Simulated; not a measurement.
The cell comes from COD entry 1534678, which wasn't checked; take it as a given geometry.

SrN2: DFT, PBEsol, all-electron PAW with datasets made for the crystal, scalar-relativistic.

Command: `dft run input.yaml --threads 1 --pin off --max-ram 4096MiB --backend cpu --events-out ev --progress --plain --runs-dir out` The run took 69 s on 1 thread of Intel(R) Xeon(R) Platinum 8259CL CPU @ 2.50GHz (Skylake/Cascade Lake) (shared host), peak memory 1.3 GiB.

```yaml
crystal:
  lattice:
    - [-1.90595, 1.90595, 3.1413]
    - [1.90595, -1.90595, 3.1413]
    - [1.90595, 1.90595, -3.1413]
  atoms:
    - { symbol: Sr, position: [0.0, 0.0, 0.0] }
    - { symbol: "N", position: [0.4024, 0.4024, 0.0] }
    - { symbol: "N", position: [0.5976, 0.5976, 0.0] }
kpoints:
  mp_grid: { grid: [11, 11, 11] }
  band_path:
    path:
      - [0.0, 0.0, 0.0]
      - [0.0, 0.0, 0.5]
      - [0.25, 0.25, 0.25]
      - [0.0, 0.5, 0.0]
      - [0.0, 0.0, 0.0]
      - [0.5, 0.5, -0.5]
      - [0.3420331288, 0.6579668712, -0.3420331288]
      - [-0.3420331288, 0.3420331288, 0.3420331288]
      - [0.0, 0.0, 0.0]
    npoints: 8
scf:
  occupations: { method: fermi_dirac, width: 0.01 }
hamiltonian:
  xc: pbesol
  pseudopotentials: { kind: all_electron, datasets: crystal }
output:
  forces: true
  stress: true
  eigenvalues: true
  efg: { contact_densities: true }
```

Output:

```
hamiltonian.pseudopotentials.datasets: crystal makes datasets for this crystal and solves the spheres of its atoms anew in each pass: cutoff 940.0 eV, the density's 3760.0 eV; for an error of 0.50 meV an atom under PBE, 1.5 meV for the cell; an energy difference from a run of another recipe may be off by several times the error for the cell, under r2SCAN by more, where some 0.1 meV an atom stays at smaller errors; N in spheres of 0.609 Å, 5 of its electrons in bands; Sr in spheres of 1.376 Å, 10 of its electrons in bands
Sr: output.efg is read without spin–orbit coupling, which moves field gradients at and beside such atoms by some per cent and up to a factor of two; PAW files take it under magnetization.noncollinear and magnetization.spin_orbit
Engine: dft
Pseudopotentials: kind: all_electron
Pseudopotential: Sr, paw, valence charge 10, recommended cutoff 940 eV (normal), Koelling and Harmon's equation, gaussian nucleus
Pseudopotential: N, paw, valence charge 5, recommended cutoff 940 eV (normal), Koelling and Harmon's equation, gaussian nucleus
Functional definition: PBEsol
  exchange = pbesol_x
  correlation = pbesol_c
Crystal: 3 atoms, lattice volume = 45.645 Å³
Basis set: ecut = 940 eV, 2983 PW (Γ), exchange–correlation on 90×90×90 points (8 copies of the dense FFT grid, shifted against one another)
Bands: 14, of which v1, the nominal top of the filled ones, is band 10 counted from 1 (9 counted from 0)
Symmetry: 16 space group operations
Space group: I4/mmm (ITA 139), of the structure as read, at distance tolerance 3.6e-5 Å
k-points: 126 of 1331
Non-local potential: Sr, projectors of the file, l = 0: 2, l = 1: 2, l = 2: 2
Non-local potential: N, projectors of the file, l = 0: 1, l = 1: 1
PAW form: soft (Blöchl's): semilocal exchange-correlation on the pseudo side does not see the compensation charge
PAW one-centre angular grid: Sr, 110 points (default); XC on its mesh's 1893 points in the sphere
PAW one-centre angular grid: N, 110 points (default); XC on its mesh's 1791 points in the sphere
Initial density: superposition of atomic densities (neutral atoms: chi_scale 0, normalization atom)
Initial wavefunctions: pseudopotential atomic-orbital guess
Functional: x = pbesol(κ = 0.804, μ = 0.12345679012345678), c = pbesol(β = 0.046)
iter 1 solved again at ethr=1.78e-2 eV; its pass at ethr=1.00e-1 eV (dr2=3.57e0 eV) is discarded
SCF iter   1: F=—  HF=-89439.205927 eV  |F-HF|=—  |Δ(HF+E_count)|=         —  Δρ=8.31e-2  dr2=3.61e0  ethr=1.78e-2  ⟨swp⟩=2.4  Hψ=10017  notcnv=0
preconditioner: auto → Kerker (q_TF=auto, 2.378 Å⁻¹)  [metal: Δε(μ)=0.004 eV  Ē_g=15.758 eV  σ=0.010 eV  W_gap=0.10  n_scr=14 (ndim 8)  ℏωp=23.3 eV  f_vac=0.000  D(μ)=1.90/eV (n_scr^D=14)]
SCF iter   2: F=—  HF=-89438.314303 eV  |F-HF|=—  |Δ(HF+E_count)|=   8.92e-1  Δρ=3.35e-2  dr2=6.10e-1  ethr=1.78e-2  ⟨swp⟩=3.0  Hψ=3793  notcnv=0  defer=9
SCF iter   3: F=—  HF=-89438.173366 eV  |F-HF|=—  |Δ(HF+E_count)|=   1.41e-1  Δρ=1.35e-2  dr2=6.79e-2  ethr=3.05e-3  ⟨swp⟩=4.1  Hψ=4683  notcnv=0  defer=26
iter 4 solved again at ethr=3.22e-5 eV; its pass at ethr=3.40e-4 eV (dr2=6.44e-3 eV) is discarded
SCF iter   4: F=—  HF=-89438.169510 eV  |F-HF|=—  |Δ(HF+E_count)|=   3.86e-3  Δρ=3.00e-3  dr2=6.40e-3  ethr=3.22e-5  ⟨swp⟩=3.4  Hψ=9618  notcnv=0  defer=78
SCF iter   5: F=—  HF=-89438.170117 eV  |F-HF|=—  |Δ(HF+E_count)|=   6.07e-4  Δρ=1.43e-3  dr2=1.29e-3  ethr=3.20e-5  ⟨swp⟩=3.8  Hψ=4074  notcnv=0  defer=50
SCF iter   6: F=—  HF=-89438.170730 eV  |F-HF|=—  |Δ(HF+E_count)|=   6.13e-4  Δρ=2.20e-4  dr2=2.70e-5  ethr=6.45e-6  ⟨swp⟩=4.1  Hψ=4326  notcnv=0  defer=48
SCF iter   7: F=—  HF=-89438.170757 eV  |F-HF|=—  |Δ(HF+E_count)|=   2.80e-5  Δρ=5.52e-5  dr2=1.52e-6  ethr=1.35e-7  ⟨swp⟩=3.9  Hψ=4343  notcnv=0  defer=22
SCF iter   8: F=—  HF=-89438.170758 eV  |F-HF|=—  |Δ(HF+E_count)|=   6.37e-7  Δρ=1.82e-5  dr2=2.18e-7  ethr=7.58e-9  ⟨swp⟩=2.6  Hψ=3156  notcnv=0  defer=17
SCF iter   9: F=-89438.170758 eV  HF=-89438.170758 eV  |F-HF|=2.05e-9  |Δ(HF+E_count)|=   8.32e-8  Δρ=5.07e-6  dr2=1.15e-8  ethr=1.09e-9  ⟨swp⟩=3.4  Hψ=3755  notcnv=0  defer=13
SCF 1 converged in 9 iterations: F = -89438.170758 eV  dr2 = 1.15e-8
  Residual-converged pass: ⟨swp⟩=3.5  Hψ=4256  notcnv=0  max |occ|·‖R‖ = 6.4e-6 eV (tolerance 6.5e-6 eV)  dr2=1.15e-8  dr2_onsite=2.72e-9  max |Δocc| = 6.2e-10
  greatest PAW one-centre occupation: 0.985 electrons in one spin orbital (limit 2), on the Sr atom at site 0 (counted from 0), in its partial waves of l = 0
NSCF: frozen V_eff on 65 k-points
SCF converged after 9 iterations
Free energy (F): -89438.170758 eV
Harris-Foulkes:  -89438.170758 eV  (|F-HF|=2.05e-9)
Internal energy: -89438.170257 eV  (E = F + TS)
E sigma→0 (E₀):  -89438.170507 eV
Entropy (-TS):   -0.000501 eV (-0.167 meV/atom)
Past the cutoff: the bands carry plane waves up to 1.75 times it, of which those up to 1.5 times it add -0.000050 eV an atom, each by itself; the spheres take 0.000071 eV an atom off the energy for waves past 1.75 times it
By the cutoff:   a pressure is off by up to 0.005 GPa (1.2 times the spheres' own share and the shells' term, over an atom's volume, and 0.004 GPa: a bound that held against runs at twice the plane waves)
Past the cutoffs: a stress includes 0.0004 GPa for waves and charges beyond them, in addition to the slope of what the spheres take
In the spheres:  the bands' charges fall short by 1.2e-6 e at most (sound up to 1e-3)
Fermi energy:    10.757559 eV
--- Per-component energies (eV) ---
  The terms above E_closure are by the made datasets' own strengths, without shells solved beside the bands.
--- Forces (eV/Å), atoms counted from 1 ---
  atom   1  Sr     0.00000000     0.00000000     0.00000000
  atom   2  N      0.00000000     0.00000000    -1.33809133
  atom   3  N      0.00000000     0.00000000     1.33809133
  max |Σ_I F_I| component: 8.67e-19 eV/Å
--- Stress (GPa, compression-positive) ---
       -1.814501       0.000000       0.000000
        0.000000      -1.814501      -0.000000
        0.000000       0.000000       1.112196
  P = ⅓ Tr σ = -0.8389 GPa (-8.389 kbar)
--- PAW observables at the nuclei: V_zz in 10²¹ V/m², potentials from the cell's mean, atoms counted from 1 ---
  atom   1  Sr V_zz =   -10.533845   η = 0.0000   by run symmetry: allowed
            electrostatic potential = -5507.847673 V   contact ρ = 400442.198423 e/Å³
  atom   2  N  V_zz =    -1.887849   η = 0.0000   by run symmetry: allowed
            electrostatic potential = -513.080333 V   contact ρ = 1407.324802 e/Å³
  atom   3  N  V_zz =    -1.887849   η = 0.0000   by run symmetry: allowed
            electrostatic potential = -513.080333 V   contact ρ = 1407.324802 e/Å³
--- Band table (eV; the first three rows and the last of 126) ---
  k-point 0: bands = ["-24.5650", "-11.5115", "-6.5788", "-6.5788", "-6.4133", "0.7691", "3.0355", "4.2474", "4.2474", "9.7522", "9.7522", "12.6855"]
  k-point 1: bands = ["-24.5582", "-11.5393", "-6.6051", "-6.5360", "-6.4296", "0.7454", "3.0328", "4.0729", "4.2275", "9.5768", "10.0011", "13.0057"]
  k-point 2: bands = ["-24.5404", "-11.5883", "-6.6752", "-6.4947", "-6.4743", "0.6991", "3.0029", "3.8566", "4.1895", "9.1538", "10.6444", "13.9031"]
  k-point 125: bands = ["-24.5176", "-11.4831", "-7.0732", "-6.6984", "-6.6976", "0.5241", "3.9488", "3.9944", "4.6253", "11.2909", "11.9806", "12.0513"]
```
